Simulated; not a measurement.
## CaCd (Pm-3m): from strained cells to moduli

```
CELL_PARAMETERS angstrom
3.77041 0.00000 0.00000
0.00000 3.77041 0.00000
0.00000 0.00000 3.77041
ATOMIC_POSITIONS crystal
Ca 0.00000 0.00000 0.00000
Cd 0.50000 0.50000 0.50000
```

Computed, not measured; unless marked otherwise by PBEsol, all-electron LAPW, scalar-relativistic. k mesh 12×12×12, Fermi-Dirac smearing of 0.080 eV, basis error target 0.5 meV/atom. The cell was relaxed by PAW under this functional. The structure is one entry of a database and needn't be the stable phase.

The cell is cubic and carries a residual pressure of 0.01 GPa at this level. Each strain component that symmetry leaves independent is applied at ±0.003, the ions relax wherever a strain frees them, and the stress (tension positive, GPa) is read. Shears are engineering strains, γ = 2ε.

```csv
strain,size,σxx,σyy,σzz,σyz,σxz,σxy
xx,-0.003,-0.1497,-0.0981,-0.0981,0.0000,0.0000,0.0000
xx,+0.003,0.1316,0.0824,0.0824,0.0000,0.0000,0.0000
yz,-0.003,-0.0079,-0.0076,-0.0076,-0.0989,0.0000,0.0000
yz,+0.003,-0.0079,-0.0076,-0.0076,0.0989,0.0000,0.0000
```

A central difference gives one constant, for example C11 ≈ (0.1316 − (-0.1497))/(0.006) = 46.9 GPa; the program then imposes the crystal's symmetry on the whole matrix.

Task: What are the independent elastic constants?

Result: C11 = 46.9, C12 = 30.1, C44 = 33.0 GPa.

Task: Do they meet the Born conditions?

Result: C11 − C12 = 16.8, C11 + 2C12 = 107.0 and C44 = 33.0 GPa must all be positive, so the crystal is elastically stable; that says nothing yet of its phonons.

Task: What moduli does a random aggregate of grains have?

Result: B = (C11 + 2C12)/3 = 35.7 GPa. G_V = (C11 − C12 + 3C44)/5 = 23.1 and G_R = 5(C11 − C12)C44/(4C44 + 3(C11 − C12)) = 15.2, so G_H = 19.2 GPa. Then E = 9BG/(3B + G) = 48.8 GPa, ν = (3B − 2G)/(6B + 2G) = 0.272 and B/G = 1.86, on the ductile side of Pugh's 1.75 (a rule of thumb).

Task: With the density of 4.724 g/cm³, how fast does sound travel, and what Debye temperature follows?

Result: 

```json
{"direction": "[100]", "slow (m/s)": "2641", "middle (m/s)": "2641", "fast (m/s)": "3150"}
{"direction": "[110]", "slow (m/s)": "1334", "middle (m/s)": "2641", "fast (m/s)": "3889"}
{"direction": "[111]", "slow (m/s)": "1874", "middle (m/s)": "1874", "fast (m/s)": "4105"}
```

The mean of v⁻³ over directions and branches gives v_m = 2164 m/s and θ_D = (ħ/k_B) v_m (6π²n)^(1/3) = 215 K, n being atoms per volume. Young's modulus spans 23 to 76 GPa over directions, and the universal anisotropy index is 2.61.

Task: How far do the constants move if PAW replaces LAPW in the same cell?

Result: 

```json
{"constant": "C11", "LAPW (GPa)": "46.9", "PAW (GPa)": "46.9", "difference": "0.0"}
{"constant": "C12", "LAPW (GPa)": "30.1", "PAW (GPa)": "30.1", "difference": "0.0"}
{"constant": "C44", "LAPW (GPa)": "33.0", "PAW (GPa)": "32.9", "difference": "-0.1"}
```

Task: What happens at 10 GPa (cell relaxed there)?

Result: The volume falls to 0.8308 of its value, and C11 = 92.3, C12 = 66.8, C44 = 55.4 GPa (slopes of the stress), in this structure whether or not another phase takes over.

Known limits: responses of metals move with mesh and smearing; the frozen-core PAW files of the compared runs were fitted under PBE, their cores solved anew for this functional.

Timing: 3 timed runs behind this (PBEsol elastic-constant; inputs of 2 atoms) took 34 s to 2.2 min of wall time each, on one thread of AMD EPYC 7R13 (Zen 3). Launch command: `dft run input.yaml --threads 1 --pin off --max-ram 2560MiB --backend cpu --events-out ev --progress --plain --runs-dir out`. The hosts were shared with other jobs. The program was a development build.
